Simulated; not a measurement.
# Straining NiHg

These are results of DFT PBEsol, scalar-relativistic, plane waves, PAW, not measurements. Settings: 420 eV cutoff, 14×14×14 k-mesh, Gaussian smearing of 0.10 eV, no spin polarisation.

The relaxed crystal:

```
CELL_PARAMETERS angstrom
3.08822 0.00000 0.00000
0.00000 3.08822 0.00000
0.00000 0.00000 3.09037
ATOMIC_POSITIONS crystal
Ni 0.50000 0.50000 0.50000
Hg 0.00000 0.00000 0.00000
```

Deformation: c alone is stretched, the rest of the cell is held and the atoms relax, all within the symmetry that the strain leaves. Energies are extrapolated to zero smearing.

Spin–orbit coupling is left out, which can shift energies with elements as heavy as these.

```tsv
strain (%)	ΔE (meV/atom)	a (Å)	b (Å)	c (Å)
-6.0	30.0	3.088	3.088	2.905
-4.0	12.6	3.088	3.088	2.967
-2.0	3.0	3.088	3.088	3.029
+0.0	0.0	3.088	3.088	3.090
+2.0	2.8	3.088	3.088	3.152
+4.0	10.6	3.088	3.088	3.214
+6.0	22.7	3.088	3.088	3.276
```

Problem. What stiffness (1/V) d²E/dε² at zero strain does a cubic fit over all points give?

Solution. A cubic fit gives (1/V) d²E/dε² = 159 GPa at zero strain (the elastic constant along c at held a and b).

Run times: 7 of the runs behind this (PBEsol single point; inputs of 2 atoms) took 6.5 to 8.3 s of wall time each (median 6.7 s), on one thread (processor not recorded). The program was a development build.
